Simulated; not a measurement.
# HgTe: convergence and cost

The task here is to estimate one member of a computed series from the others.

Program: an electronic-structure code. Level of theory: DFT r2SCAN, scalar-relativistic, plane waves, PAW for the base; runs at other levels say so in their headings and inputs. These are calculated values, not measurements.

1 further run of the same task is left out (set aside as unsound or not needed). Runs told in other sessions of the task aren't counted.

### Starting point

Symmetry: P3_121, No. 152, trigonal system. The conventional cell has a = 4.655 Å, b = 4.655 Å, c = 10.423 Å, α = 90.00°, β = 90.00°, γ = 120.00°. Around Hg (site symmetry 2) lie 2 Te at 2.72 Å. Te (site symmetry 2) is surrounded by 2 Hg at 2.72 Å.

Structure file:

```
CELL_PARAMETERS angstrom
4.65544 0.00000 0.00000
-2.32772 4.03173 0.00000
0.00000 0.00000 10.42319
ATOMIC_POSITIONS crystal
Hg 0.31614 0.31614 0.00000
Hg 0.00000 0.68386 0.66667
Hg 0.68386 0.00000 0.33333
Te 0.48557 0.48557 0.50000
Te 0.00000 0.51443 0.16667
Te 0.51443 0.00000 0.83333
```

Source of the structure: the Materials Project (structure only). It is taken as it stands there.

### The base input

input.yaml

```yaml
crystal:
  lattice:
    - [4.6554375016, 0.0, 0.0]
    - [-2.3277187508, 4.0317271421, 0.0]
    - [0.0, 0.0, 10.42318864]
  atoms:
    - { symbol: Hg, position: [0.31614153, 0.31614153, 0.0] }
    - { symbol: Hg, position: [0.0, 0.68385847, 0.66666667] }
    - { symbol: Hg, position: [0.68385847, 0.0, 0.33333333] }
    - { symbol: Te, position: [0.48557095, 0.48557095, 0.5] }
    - { symbol: Te, position: [0.0, 0.51442905, 0.16666667] }
    - { symbol: Te, position: [0.51442905, 0.0, 0.83333333] }
basis:
  ecutwfc: 500
kpoints:
  mp_grid: { grid: [6, 6, 4] }
hamiltonian:
  xc: r2scan
scf:
  occupations: { method: gaussian, width: 0.02 }
output:
  forces: true
  stress: true
  eigenvalues: true
  populations: true
  write_density: true
  write_potential: true
  elf: true
  volumetric_format: npy
```

Its results, from an earlier run: -10411.4884 eV/atom at zero smearing, pressure -0.15 GPa, largest force 0.032 eV/Å, gap on the mesh 0.87 eV, in 7 SCF cycles and 45 s.

The first run:

input.yaml

```yaml
crystal:
  lattice:
    - [4.6554375016, 0.0, 0.0]
    - [-2.3277187508, 4.0317271421, 0.0]
    - [0.0, 0.0, 10.42318864]
  atoms:
    - { symbol: Hg, position: [0.31614153, 0.31614153, 0.0] }
    - { symbol: Hg, position: [0.0, 0.68385847, 0.6666666667] }
    - { symbol: Hg, position: [0.68385847, 0.0, 0.3333333333] }
    - { symbol: Te, position: [0.48557095, 0.48557095, 0.5] }
    - { symbol: Te, position: [0.0, 0.51442905, 0.1666666667] }
    - { symbol: Te, position: [0.51442905, 0.0, 0.8333333333] }
basis:
  ecutwfc: 420
kpoints:
  mp_grid: { grid: [6, 6, 4] }
hamiltonian:
  xc: lda
scf:
  occupations: { method: gaussian, width: 0.02 }
output:
  forces: true
  stress: true
  eigenvalues: true
  write_density: true
  write_potential: true
  elf: true
  volumetric_format: npy
relax:
  adjacent_minimum: "off"
  f_tol: 0.01
  max_steps: 60
  cell: { stress_tol: 0.05 }
```

Command:

```sh
> dft run input.yaml --threads 1 --pin off --max-ram 2560MiB --backend cpu --events-out ev --progress --plain --runs-dir out
```

Steps of the session up to this table: Relaxing with functional LDA; Relaxation, functional: PBEsol; Relaxing with functional PBE; Relaxing with functional r2SCAN.

One table of the session follows, with a row left open; its other results are not shown here.

| functional | a (Å) | c (Å) | volume (Å³/atom) | gap on the mesh (eV) |
| --- | --- | --- | --- | --- |
| LDA | 4.436 | 10.068 | 28.60 | 0.34 |
| PBEsol | 4.513 | 10.157 | 29.85 | 0.35 |
| PBE | 4.726 | 10.416 | 33.57 | 0.60 |
| r2SCAN | ? | ? | ? | ? |

Q: Estimate the row for r2SCAN from the others.

The run gave: a (Å): 4.676; c (Å): 10.384; volume (Å³/atom): 32.77; gap on the mesh (eV): 0.96. In the column «a (Å)» it lies between PBEsol (4.513) and PBE (4.726).

Wall-clock times with 6 atoms in the input, where recorded: r2SCAN single point, 45 s; PBE cell relaxation, 2.3 min; LDA cell relaxation, 2.8 min; PBEsol cell relaxation, 2.9 min; r2SCAN cell relaxation, 6.1 min. They ran on one thread of virtual AMD Turin (Zen 5). Each time covers all that its run computed. The hosts were shared with other jobs. The program was a development build.
